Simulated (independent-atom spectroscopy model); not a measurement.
Calculated for a thin film: kinematic factor at the mean atomic weight, Rutherford cross section in the laboratory frame with L'Ecuyer screening, area = atoms × cross section. Energy loss, isotope splitting and nuclear resonances are left out, resolution is ideal, and atoms about as light as the ion give no peak. Conditions: 2 MeV ⁷Li ions, scattering angle 160°.

**Question.** Which composition gives this spectrum?

```tsv
energy (keV)	relative intensity
1483	9.0
1736	100.0
```

In this model the signal per atom, relative to the largest, is 0.271 for the peak at 1483, 1.00 for the peak at 1736.

A. ZrIr
B. ZrIr₃
C. Zr₅Ir₃
D. Zr₂Ir

**Answer.** B. Assignments: 1483 Zr, 1736 Ir. Intensity over signal per atom gives Zr 9.0/0.271 ≈ 33, Ir 100.0/1.00 ≈ 100, in the ratio 1 : 3.
